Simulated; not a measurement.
The cell is COD entry 7221374, as deposited and not checked against the literature; nothing was relaxed.

KZnP: DFT, PBE, all-electron LAPW, scalar-relativistic.

```yaml
crystal:
  lattice:
    - [4.0899983106, 0.0, 0.0]
    - [-2.0449991553, 3.5420424384, 0.0]
    - [0.0, 0.0, 10.14]
  atoms:
    - { symbol: K, position: [0.0, 0.0, 0.0] }
    - { symbol: K, position: [0.0, 0.0, 0.5] }
    - { symbol: Zn, position: [0.3333333333, 0.6666666667, 0.75] }
    - { symbol: Zn, position: [0.6666666667, 0.3333333333, 0.25] }
    - { symbol: P, position: [0.3333333333, 0.6666666667, 0.25] }
    - { symbol: P, position: [0.6666666667, 0.3333333333, 0.75] }
kpoints:
  mp_grid: { grid: [10, 10, 4] }
  band_path:
    path:
      - [0.0, 0.0, 0.0]
      - [0.5, 0.0, 0.0]
      - [0.3333333333, 0.3333333333, 0.0]
      - [0.0, 0.0, 0.0]
      - [0.0, 0.0, 0.5]
      - [0.5, 0.0, 0.5]
      - [0.3333333333, 0.3333333333, 0.5]
      - [0.0, 0.0, 0.5]
      - [0.5, 0.0, 0.5]
    npoints: 8
scf:
  occupations: { method: fermi_dirac, width: 0.03 }
hamiltonian:
  xc: pbe
  pseudopotentials: { kind: all_electron, lapw: { basis_error: 0.0005 } }
output:
  forces: true
  stress: true
  eigenvalues: true
  populations: true
  dos: { projected: true, de: 0.2, e_range: [-14, 8] }
```

Output:

```
K: projections on atomic orbitals take those of the free atom 1s2 2s2 2p6 3s2 3p6 4s1, of charge +0.00 (hamiltonian.pseudopotentials.projection_atoms)
Zn: projections on atomic orbitals take those of the free atom 1s2 2s2 2p6 3s2 3p6 3d10 4s2, of charge +0.00 (hamiltonian.pseudopotentials.projection_atoms)
P: projections on atomic orbitals take those of the free atom 1s2 2s2 2p6 3s2 3p3, of charge +0.00 (hamiltonian.pseudopotentials.projection_atoms)
LAPW: plane waves up to 8.940 Å⁻¹, error target 5.0e-4 eV per atom; small_component_spin mean_spin; P in spheres of 1.063 Å, 13 of its electrons in bands, Dirac shells []; K in spheres of 1.298 Å, 17 of its electrons in bands, Dirac shells []; Zn in spheres of 1.298 Å, 20 of its electrons in bands, Dirac shells []
Engine: dft
Pseudopotentials: kind: all_electron
Pseudopotential: K, LAPW, valence charge 17, Koelling and Harmon's equation, gaussian nucleus
Pseudopotential: Zn, LAPW, valence charge 20, Koelling and Harmon's equation, gaussian nucleus
Pseudopotential: P, LAPW, valence charge 13, Koelling and Harmon's equation, gaussian nucleus
Functional definition: PBE
  parameter kappa = 0.804
  parameter beta = 0.06672455060314922
  exchange = pbe_x(kappa = kappa, mu = beta*pi^2/3)
  correlation = pbe_c(beta = beta)
Crystal: 6 atoms, lattice volume = 146.898 Å³
Basis set: ecut = 304.5032113402819 eV, 1799 PW (Γ), exchange–correlation at level 2
Bands: 60, of which v1, the nominal top of the filled ones, is band 50 counted from 1 (49 counted from 0)
Symmetry: 24 space group operations
Space group: P63/mmc (ITA 194), of the structure as read, at distance tolerance 5.3e-5 Å
k-points: 42 of 400
Non-local potential: K, projectors of the file, none
Non-local potential: Zn, projectors of the file, none
Non-local potential: P, projectors of the file, none
Initial density: superposition of atomic densities (chi_scale 0.1, normalization cell, long waves kept (reshape's long-wave potential 0.00 eV rms))
Initial wavefunctions: plane waves of lowest kinetic energy (no species holds an atomic orbital)
Functional: x = pbe(κ = 0.804, μ = 0.2195149727645171), c = pbe(β = 0.06672455060314922)
iter 1 solved again at ethr=4.12e-3 eV; its pass at ethr=1.00e-1 eV (dr2=4.12e0 eV) is discarded
SCF iter   1: F=—  HF=-149137.670093 eV  |F-HF|=—  |Δ(HF+E_count)|=         —  Δρ=3.37e-2  dr2=4.13e0  ethr=4.12e-3  ⟨swp⟩=2.0  Hψ=16242  notcnv=0
preconditioner: auto → Resta (q_TF=auto, 2.559 Å⁻¹)  ε∞=4.3  [insulator: Δε(μ)=1.489 eV  Ē_g=11.601 eV  σ=0.030 eV  W_gap=1.00  n_scr=38 (ndim 8)  ℏωp=21.2 eV  f_vac=0.077  D(μ)=0.00/eV (n_scr^D=0)  ε∞_Penn≈4.3]
SCF iter   2: F=—  HF=-149136.542877 eV  |F-HF|=—  |Δ(HF+E_count)|=    1.13e0  Δρ=1.46e-2  dr2=7.95e-1  ethr=4.12e-3  ⟨swp⟩=3.0  Hψ=7891  notcnv=0
SCF iter   3: F=—  HF=-149136.240947 eV  |F-HF|=—  |Δ(HF+E_count)|=   3.02e-1  Δρ=1.04e-2  dr2=3.76e-1  ethr=7.95e-4  ⟨swp⟩=2.9  Hψ=7777  notcnv=0
SCF iter   4: F=—  HF=-149136.109385 eV  |F-HF|=—  |Δ(HF+E_count)|=   1.32e-1  Δρ=5.01e-3  dr2=8.18e-2  ethr=3.76e-4  ⟨swp⟩=3.0  Hψ=7710  notcnv=0  defer=1
iter 5 solved again at ethr=5.30e-6 eV; its pass at ethr=8.18e-5 eV (dr2=5.30e-3 eV) is discarded
SCF iter   5: F=—  HF=-149136.103430 eV  |F-HF|=—  |Δ(HF+E_count)|=         —  Δρ=1.36e-3  dr2=5.30e-3  ethr=5.30e-6  ⟨swp⟩=2.0  Hψ=13324  notcnv=0
the basis was enlarged: its passes take 573.0 KiB over the memory plan, 2 of 2 planned eigensolver slots
SCF iter   6: F=—  HF=-149136.104902 eV  |F-HF|=—  |Δ(HF+E_count)|=   1.47e-3  Δρ=3.36e-4  dr2=3.86e-4  ethr=5.30e-6  ⟨swp⟩=3.0  Hψ=7947  notcnv=0
SCF iter   7: F=—  HF=-149136.105036 eV  |F-HF|=—  |Δ(HF+E_count)|=   1.34e-4  Δρ=8.16e-5  dr2=1.56e-5  ethr=3.86e-7  ⟨swp⟩=3.0  Hψ=7718  notcnv=0
SCF iter   8: F=—  HF=-149136.105055 eV  |F-HF|=—  |Δ(HF+E_count)|=   1.84e-5  Δρ=2.63e-5  dr2=1.90e-6  ethr=1.56e-8  ⟨swp⟩=3.0  Hψ=7777  notcnv=0
SCF iter   9: F=—  HF=-149136.105055 eV  |F-HF|=—  |Δ(HF+E_count)|=   8.09e-7  Δρ=1.13e-5  dr2=3.89e-7  ethr=1.90e-9  ⟨swp⟩=3.0  Hψ=7657  notcnv=0
SCF iter  10: F=-149136.105056 eV  HF=-149136.105056 eV  |F-HF|=2.30e-8  |Δ(HF+E_count)|=   3.63e-7  Δρ=3.02e-6  dr2=2.53e-8  ethr=3.89e-10  ⟨swp⟩=3.0  Hψ=7885  notcnv=0
SCF 1 converged in 10 iterations: F = -149136.105056 eV  dr2 = 2.53e-8
NSCF: frozen V_eff on 65 k-points
SCF converged after 10 iterations
Free energy (F): -149136.105056 eV
Harris-Foulkes:  -149136.105056 eV  (|F-HF|=2.30e-8)
Internal energy: -149136.105056 eV  (E = F + TS)
E sigma→0 (E₀):  -149136.105056 eV
Fermi energy:    7.344731 eV
--- Per-component energies (eV) ---
  E_band       = -8046.657215
  E_kinetic    = 151228.039799
  E_xc         = -6984.637308
  E_electrostatic = -293379.507547  (all electrons and nuclei)
  E_smearing   = -0.000000  (= −TS)
  E_closure    = 0.000000  (closes the sum)
  E_atoms      = -149118.261979  (free atoms, spherical and without spin; not in F)
  Σ components = -149136.105056   (vs F -149136.105056, Δ=0.00e0)
  Basis errors (estimates in eV, not in F): energy 2.1e-4 per atom: plane waves 1.8e-4 (1.0e-4 summed), levels above the bands 2.6e-81, relativity 8.1e-9, radial functions 2.3e-5, core shells 6.2e-11; eigenvalues (radial functions only) 2.3e-6; not estimated: angular momenta, meshes, grids; target (lapw.basis_error) 5.0e-4; muffin-tin radii P 1.063 Å, K 1.298 Å, Zn 1.298 Å
--- Forces (eV/Å), atoms counted from 1 ---
  atom   1  K     -0.00000000     0.00000000     0.00000000
  atom   2  K     -0.00000000     0.00000000     0.00000000
  atom   3  Zn     0.00000000    -0.00000000    -0.00000000
  atom   4  Zn    -0.00000000     0.00000000     0.00000000
  atom   5  P      0.00000000     0.00000000    -0.00000000
  atom   6  P      0.00000000     0.00000000     0.00000000
  max |Σ_I F_I| component: 3.47e-18 eV/Å
--- Stress (GPa, compression-positive) ---
        0.482924      -0.000000       0.000000
       -0.000000       0.482924       0.000000
        0.000000       0.000000       0.745219
  P = ⅓ Tr σ = 0.5704 GPa (5.704 kbar)
--- Band table (eV; the first three rows and the last of 42) ---
  k-point 0: bands = ["-341.4738", "-341.4738", "-268.1768", "-268.1768", "-268.1768", "-268.1768", "-268.1665", "-268.1665", "-160.5205", "-160.5205", "-118.9798", "-118.9798", "-111.0076", "-111.0076", "-111.0076", "-111.0076", "-110.9845", "-110.9845", "-73.2237", "-73.2237", "-73.0927", "-73.0927", "-73.0927", "-73.0927", "-23.5846", "-23.5838", "-7.1908", "-7.0810", "-7.0349", "-7.0349", "-7.0327", "-7.0327", "-3.7013", "-3.4268", "-0.1860", "-0.1860", "-0.1803", "-0.1803", "0.0739", "0.0739", "0.0801", "0.0801", "0.1147", "0.1779", "3.8063", "5.1553", "6.7414", "6.7414", "6.8585", "6.8585", "7.7831", "8.5189", "9.2608", "10.9179", "11.1318", "11.1318", "11.9158", "11.9158", "12.4783", "12.4783"]
  k-point 1: bands = ["-341.4738", "-341.4738", "-268.1768", "-268.1768", "-268.1768", "-268.1768", "-268.1665", "-268.1665", "-160.5205", "-160.5205", "-118.9798", "-118.9798", "-111.0076", "-111.0076", "-111.0076", "-111.0076", "-110.9845", "-110.9845", "-73.2237", "-73.2237", "-73.0927", "-73.0927", "-73.0927", "-73.0927", "-23.5845", "-23.5839", "-7.1754", "-7.0979", "-7.0346", "-7.0346", "-7.0330", "-7.0330", "-3.6613", "-3.4673", "-0.1851", "-0.1851", "-0.1811", "-0.1811", "0.0749", "0.0749", "0.0792", "0.0792", "0.1225", "0.1669", "3.9601", "4.8835", "6.7578", "6.7578", "6.8405", "6.8405", "8.0438", "8.5005", "9.3712", "10.5443", "11.2137", "11.2137", "11.7456", "11.7456", "12.6117", "12.6117"]
  k-point 2: bands = ["-341.4738", "-341.4738", "-268.1768", "-268.1768", "-268.1768", "-268.1768", "-268.1665", "-268.1665", "-160.5205", "-160.5205", "-118.9798", "-118.9798", "-111.0076", "-111.0076", "-111.0076", "-111.0076", "-110.9845", "-110.9845", "-73.2237", "-73.2237", "-73.0927", "-73.0927", "-73.0927", "-73.0927", "-23.5842", "-23.5842", "-7.1374", "-7.1374", "-7.0338", "-7.0338", "-7.0338", "-7.0338", "-3.5646", "-3.5646", "-0.1831", "-0.1831", "-0.1831", "-0.1831", "0.0770", "0.0770", "0.0770", "0.0770", "0.1430", "0.1430", "4.3717", "4.3717", "6.7984", "6.7984", "6.7984", "6.7984", "8.3860", "8.3860", "9.8332", "9.8332", "11.4426", "11.4426", "11.4426", "11.4426", "12.9548", "12.9548"]
  k-point 41: bands = ["-341.4738", "-341.4738", "-268.1768", "-268.1768", "-268.1768", "-268.1768", "-268.1665", "-268.1665", "-160.5205", "-160.5205", "-118.9798", "-118.9798", "-111.0076", "-111.0076", "-111.0076", "-111.0076", "-110.9845", "-110.9845", "-73.2237", "-73.2237", "-73.0928", "-73.0928", "-73.0928", "-73.0928", "-23.5645", "-23.5645", "-7.2150", "-7.2150", "-7.1688", "-7.1688", "-7.0440", "-7.0440", "-2.6135", "-2.6135", "-0.0974", "-0.0974", "-0.0057", "-0.0057", "0.0253", "0.0253", "0.0497", "0.0497", "0.5778", "0.5778", "2.1714", "2.1714", "3.8751", "3.8751", "6.0603", "6.0603", "8.5524", "8.5524", "11.4259", "11.4259", "12.1300", "12.1300", "12.3777", "12.3777", "13.5013", "13.5013"]
--- Löwdin populations: 6 sites ---
  site symbol       q [e]
     0      K     18.3717
     1      K     18.3717
     2     Zn     28.8608
     3     Zn     28.8608
     4      P     16.4695
     5      P     16.4695
  spilling = 0.004656 (of n_electrons = 128.000000)
```

populations.tsv:

```
# site	symbol	l	j	q
# orbitals = lowdin
# n_electrons = 128.000000
# spilling = 0.004656
# projection_atom_K: 1s2 2s2 2p6 3s2 3p6 4s1
# projection_atom_Zn: 1s2 2s2 2p6 3s2 3p6 3d10 4s2
# projection_atom_P: 1s2 2s2 2p6 3s2 3p3
0	K	0_1S	-	1.999991
0	K	0_2S	-	1.999402
0	K	0_3S	-	1.980836
0	K	0_4S	-	0.399051
0	K	1_2P	-	5.999991
0	K	1_3P	-	5.992384
1	K	0_1S	-	1.999991
1	K	0_2S	-	1.999402
1	K	0_3S	-	1.980836
1	K	0_4S	-	0.399051
1	K	1_2P	-	5.999991
1	K	1_3P	-	5.992384
2	Zn	0_1S	-	1.999991
2	Zn	0_2S	-	1.999545
2	Zn	0_3S	-	1.988675
2	Zn	0_4S	-	0.912605
2	Zn	1_2P	-	5.999998
2	Zn	1_3P	-	5.999351
2	Zn	2_3D	-	9.960651
3	Zn	0_1S	-	1.999991
3	Zn	0_2S	-	1.999545
3	Zn	0_3S	-	1.988675
3	Zn	0_4S	-	0.912605
3	Zn	1_2P	-	5.999998
3	Zn	1_3P	-	5.999351
3	Zn	2_3D	-	9.960651
4	P	0_1S	-	1.999961
4	P	0_2S	-	1.997031
4	P	0_3S	-	1.764844
4	P	1_2P	-	5.999573
4	P	1_3P	-	4.708123
5	P	0_1S	-	1.999961
5	P	0_2S	-	1.997031
5	P	0_3S	-	1.764844
5	P	1_2P	-	5.999573
5	P	1_3P	-	4.708123
```

Run time: the run behind this (6 atoms in its input) took 79 s (wall time) on 2 threads (processor not recorded). The program was a development build.
